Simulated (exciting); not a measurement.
# InTe (Fm-3m) in exciting: reference runs

Reference runs on InTe: the cell as given and a disturbed copy.

Everything below comes from runs of exciting sodium. Logs are shortened: lines on timing, memory, paths and dates and some standing lists are left out, and cuts for length are marked.

## Step 1: The crystal as given

It takes space group Fm-3m (No. 225, cubic). Conventional cell: a = 6.160 Å, b = 6.160 Å, c = 6.160 Å, α = 90.00°, β = 90.00°, γ = 90.00°. Te (site symmetry m-3m) is surrounded by 6 In at 3.08 Å. Around In (site symmetry m-3m) lie 6 Te at 3.08 Å.

## Step 2: Single point, PBE

File input.xml:

```xml
<input>
  <title>InTe</title>
  <structure speciespath="./" tshift="false">
    <crystal scale="1">
      <basevect>0.000000000000 5.820356463847 5.820356463847</basevect>
      <basevect>5.820356463847 0.000000000000 5.820356463847</basevect>
      <basevect>5.820356463847 5.820356463847 0.000000000000</basevect>
    </crystal>
    <species speciesfile="Te.xml" rmt="2.29">
      <atom coord="0.500000000000 0.500000000000 0.500000000000"/>
    </species>
    <species speciesfile="In.xml" rmt="2.29">
      <atom coord="0.000000000000 0.000000000000 0.000000000000"/>
    </species>
  </structure>
  <groundstate do="fromscratch" ngridk="8 8 8" rgkmax="7.5" gmaxvr="14" lmaxapw="10" lmaxmat="10" lmaxvr="8" xctype="GGA_PBE" stype="Fermi Dirac" swidth="0.00183747" nempty="10" ValenceRelativity="iora*" epsengy="1e-06" epspot="1e-06" maxscl="80" tforce="true" outputlevel="normal"/>
</input>
```

Potentials or basis: all-electron LAPW+lo, shipped species files, valence relativity iora*.

Command:

```console
> OMP_NUM_THREADS=1 exciting_smp
```

INFO.OUT:

```text
================================================================================
EXCITING SODIUM started
[... 10 lines left out ...]

 Lattice vectors (cartesian) :
      0.0000000000      5.8203564638      5.8203564638
      5.8203564638      0.0000000000      5.8203564638
      5.8203564638      5.8203564638      0.0000000000

 Reciprocal lattice vectors (cartesian) :
     -0.5397594929      0.5397594929      0.5397594929
      0.5397594929     -0.5397594929      0.5397594929
      0.5397594929      0.5397594929     -0.5397594929

 Unit cell volume                           :     394.3471861533
 Brillouin zone volume                      :       0.6290147924

 Species :    1 (Te)
     parameters loaded from                 :    Te.xml
     name                                   :    tellurium
     nuclear charge                         :     -52.00000000
     electronic charge                      :      52.00000000
     atomic mass                            :  232600.57070000
     muffin-tin radius                      :       2.29000000
     # of radial points in muffin-tin       :     400

     atomic positions (lattice) :
       1 :   0.50000000  0.50000000  0.50000000

 Species :    2 (In)
     parameters loaded from                 :    In.xml
     name                                   :    indium
     nuclear charge                         :     -49.00000000
     electronic charge                      :      49.00000000
     atomic mass                            :  209300.41010000
     muffin-tin radius                      :       2.29000000
     # of radial points in muffin-tin       :     400

     atomic positions (lattice) :
       1 :   0.00000000  0.00000000  0.00000000

 Total number of atoms per unit cell        :       2

 Spin treatment                             :    spin-unpolarised

 Number of Bravais lattice symmetries       :      48
 Number of crystal symmetries               :      48

 k-point grid                               :       8    8    8
 Total number of k-points                   :      29
 k-point set is reduced with crystal symmetries

 R^MT_min * |G+k|_max (rgkmax)              :       7.50000000
 Species with R^MT_min                      :       1 (Te)
 Maximum |G+k| for APW functions            :       3.27510917
 Maximum |G| for potential and density      :      14.00000000

 G-vector grid sizes                        :      40    40    40
 Total number of G-vectors                  :   18197

 Maximum angular momentum used for
     APW functions                          :      10
     computing H and O matrix elements      :      10
     potential and density                  :       8
     inner part of muffin-tin               :       2

 Total nuclear charge                       :    -101.00000000
 Total electronic charge                    :     101.00000000
 Total core charge                          :      66.00000000
 Total valence charge                       :      35.00000000

 Number of empty states                     :      10
 Total number of valence states             :      28

 Maximum Hamiltonian size                   :     290
 Maximum number of plane-waves              :     259
 Total number of local-orbitals             :      31

 Exchange-correlation type                  :      20
[... 23 lines left out ...]
+ SCF iteration number :    1                                                  +
++++++++++++++++++++++++++++++++++++++++++++++++++++++++++++++++++++++++++++++++
 Total energy                               :    -12678.16291888
 _______________________________________________________________
 Fermi energy                               :         0.24627012
 Kinetic energy                             :     13371.14762575
 Coulomb energy                             :    -25713.09491448
 Exchange energy                            :      -330.76112825
 Correlation energy                         :        -5.45450190

 DOS at Fermi energy (states/Ha/cell)       :        41.14178386

 Electron charges :
     core                                   :        66.00000000
     core leakage                           :         0.00299374
     valence                                :        35.00000000
     interstitial                           :         5.39990637
     charge in muffin-tin spheres :
                  atom     1    Te          :        49.05239656
                  atom     2    In          :        46.54769707
     total charge in muffin-tins            :        95.60009363
     total charge                           :       101.00000000

++++++++++++++++++++++++++++++++++++++++++++++++++++++++++++++++++++++++++++++++
+ SCF iteration number :    2                                                  +
++++++++++++++++++++++++++++++++++++++++++++++++++++++++++++++++++++++++++++++++
 Total energy                               :    -12678.87448036
 _______________________________________________________________
 Fermi energy                               :         0.24269590
 Kinetic energy                             :     13370.43018079
 Coulomb energy                             :    -25713.08008857
 Exchange energy                            :      -330.76963778
 Correlation energy                         :        -5.45493480

 DOS at Fermi energy (states/Ha/cell)       :        39.13464979

 Electron charges :
     core                                   :        66.00000000
     core leakage                           :         0.00299123
     valence                                :        35.00000000
     interstitial                           :         5.40661769
     charge in muffin-tin spheres :
                  atom     1    Te          :        49.01359719
                  atom     2    In          :        46.57978512
     total charge in muffin-tins            :        95.59338231
     total charge                           :       101.00000000
[... 412 lines left out ...]
++++++++++++++++++++++++++++++++++++++++++++++++++++++++++++++++++++++++++++++++
+ SCF iteration number :   17                                                  +
++++++++++++++++++++++++++++++++++++++++++++++++++++++++++++++++++++++++++++++++
 Total energy                               :    -12680.17158286
 _______________________________________________________________
 Fermi energy                               :         0.23149491
 Kinetic energy                             :     13368.72624737
 Coulomb energy                             :    -25712.66987098
 Exchange energy                            :      -330.77289512
 Correlation energy                         :        -5.45506413

 DOS at Fermi energy (states/Ha/cell)       :        36.84139201

 Electron charges :
     core                                   :        66.00000000
     core leakage                           :         0.00297246
     valence                                :        35.00000000
     interstitial                           :         5.40701909
     charge in muffin-tin spheres :
                  atom     1    Te          :        48.98517747
                  atom     2    In          :        46.60780343
     total charge in muffin-tins            :        95.59298091
     total charge                           :       101.00000000

 RMS change in effective potential (target) :  0.155905E-08  ( 0.100000E-05)
 Absolute change in total energy   (target) :  0.513543E-06  ( 0.100000E-05)
 Charge distance                   (target) :  0.392739E-09  ( 0.100000E-04)
 Abs. change in max-nonIBS-force   (target) :   0.00000      ( 0.500000E-04)

++++++++++++++++++++++++++++++++++++++++++++++++++++++++++++++++++++++++++++++++
| Convergency criteria checked for the last 2 iterations                       +
| Convergence targets achieved. Performing final SCF iteration                 +
++++++++++++++++++++++++++++++++++++++++++++++++++++++++++++++++++++++++++++++++
 Total energy                               :    -12680.17158312
 _______________________________________________________________
 Fermi energy                               :         0.23149491
 Kinetic energy                             :     13368.72624727
 Coulomb energy                             :    -25712.66987114
 Exchange energy                            :      -330.77289513
 Correlation energy                         :        -5.45506413

 DOS at Fermi energy (states/Ha/cell)       :        36.84139207

 Electron charges :
     core                                   :        66.00000000
     core leakage                           :         0.00297246
     valence                                :        35.00000000
     interstitial                           :         5.40701909
     charge in muffin-tin spheres :
                  atom     1    Te          :        48.98517747
                  atom     2    In          :        46.60780343
     total charge in muffin-tins            :        95.59298091
     total charge                           :       101.00000000

++++++++++++++++++++++++++++++++++++++++++++++++++++++++++++++++++++++++++++++++
+ Self-consistent loop stopped                                                 +
++++++++++++++++++++++++++++++++++++++++++++++++++++++++++++++++++++++++++++++++
 STATE.OUT is written

--------------------------------------------------------------------------------
- Writing atomic positions and forces                                          -
--------------------------------------------------------------------------------

 Atomic positions (lattice) :
 atom     1  Te  :     0.50000000    0.50000000    0.50000000
 atom     2  In  :     0.00000000    0.00000000    0.00000000

 Total atomic forces including IBS (cartesian) :
 atom     1  Te  :     0.00000000   -0.00000000    0.00000000
 atom     2  In  :    -0.00000000    0.00000000    0.00000000

 Atomic force components including IBS (cartesian) :
 atom     1  Te  :     0.00000000   -0.00000000    0.00000000   HF force
                 :    -0.00000000   -0.00000000    0.00000000   core correction
                 :    -0.00000000   -0.00000000   -0.00000000   IBS correction
 atom     2  In  :    -0.00000000    0.00000000   -0.00000000   HF force
                 :     0.00000000    0.00000000   -0.00000000   core correction
                 :     0.00000000    0.00000000    0.00000000   IBS correction

********************************************************************************
[... 7 lines left out ...]
| EXCITING SODIUM stopped                                                      =
================================================================================
```

It took 69 s on 1 thread of Intel Xeon Platinum 8375C at 2.90GHz (Ice Lake), shared host; peak memory 0.16 GiB.

What came out:

```
Free energy                                       : -345045.0574 eV
Band gap on the k mesh                            : none (metal or under the smearing width)
All electrons inside the program's atomic spheres : Te 48.99; In 46.61 (radii Te 2.29, In 2.29 bohr)
```

Levels at points of the mesh, in eV from the Fermi level:
```tsv
k point	band 13	band 14	band 15	band 16	band 17	band 18	band 19	band 20	band 21	band 22
(0.00, 0.00, 0.00)	-14.76	-12.72	-2.32	-1.73	-1.73	-1.73	5.21	5.21	5.21	5.50
(0.50, 0.00, 0.00)	-14.73	-11.54	-7.09	-1.47	-1.47	1.05	1.86	1.86	2.03	8.63
(0.50, 0.50, 0.00)	-14.71	-10.92	-5.35	-4.12	-3.37	-3.37	2.71	6.80	6.80	8.00
```

Caveat: rgkmax is low for these elements, so energy differences scatter by about 1 meV per atom; the log's total energy holds no entropy term; the free energy is that total less TS from the occupations.

## Step 3: Single point, PBE (atoms moved at random, drawn with an rms of 0.05 Å)

input.xml: that of step 2 with these lines changed.

```diff
@@ -9,6 +9,6 @@
     <species speciesfile="Te.xml" rmt="2.29">
-      <atom coord="0.500000000000 0.500000000000 0.500000000000"/>
+      <atom coord="0.502391000000 0.505638000000 0.492630000000"/>
     </species>
     <species speciesfile="In.xml" rmt="2.29">
-      <atom coord="0.000000000000 0.000000000000 0.000000000000"/>
+      <atom coord="0.000294000000 -0.012064000000 0.005046000000"/>
     </species>
```

Potentials or basis: all-electron LAPW+lo, shipped species files, valence relativity iora*.

Command:

```console
> OMP_NUM_THREADS=1 exciting_smp
```

It took 14 min on 1 thread of Intel Xeon Platinum 8375C at 2.90GHz (Ice Lake), shared host; peak memory 0.17 GiB.

Results (log left out):

```
Free energy                                       : -345045.0525 eV
Largest force                                     : 0.142 eV/Å
Band gap on the k mesh                            : none (metal or under the smearing width)
All electrons inside the program's atomic spheres : Te 48.99; In 46.61 (radii Te 2.29, In 2.29 bohr)
```

Forces in eV/Å, atoms in the order of the input:
```
Te  -0.032  0.063 -0.123
In   0.032 -0.063  0.123
```

Levels at points of the mesh, in eV from the Fermi level:
| k point | band 13 | band 14 | band 15 | band 16 | band 17 | band 18 | band 19 | band 20 | band 21 | band 22 |
| --- | --- | --- | --- | --- | --- | --- | --- | --- | --- | --- |
| (0.00, 0.00, 0.00) | -14.77 | -12.72 | -2.33 | -1.74 | -1.73 | -1.73 | 5.08 | 5.11 | 5.20 | 5.50 |
| (0.50, 0.00, 0.00) | -14.73 | -11.54 | -7.10 | -1.48 | -1.48 | 1.05 | 1.86 | 1.86 | 2.03 | 8.62 |
| (0.00, 0.50, 0.00) | -14.73 | -11.55 | -7.09 | -1.48 | -1.47 | 1.03 | 1.85 | 1.86 | 2.04 | 8.61 |
| (0.50, 0.50, 0.00) | -14.72 | -10.93 | -5.38 | -4.10 | -3.38 | -3.37 | 2.70 | 6.80 | 6.81 | 8.00 |
| (0.00, 0.00, 0.50) | -14.73 | -11.55 | -7.10 | -1.49 | -1.48 | 1.04 | 1.85 | 1.87 | 2.04 | 8.62 |
| (0.50, 0.00, 0.50) | -14.72 | -10.93 | -5.36 | -4.13 | -3.37 | -3.36 | 2.69 | 6.81 | 6.82 | 8.00 |
| (0.00, 0.50, 0.50) | -14.72 | -10.93 | -5.35 | -4.14 | -3.38 | -3.35 | 2.69 | 6.81 | 6.82 | 8.00 |
| (0.50, 0.50, 0.50) | -14.73 | -11.54 | -7.10 | -1.49 | -1.48 | 1.05 | 1.86 | 1.87 | 2.03 | 8.62 |

Caveat: rgkmax is low for these elements, so energy differences scatter by about 1 meV per atom; the log's total energy holds no entropy term; the free energy is that total less TS from the occupations. Spin-orbit coupling is left out, which matters for the levels of Te.
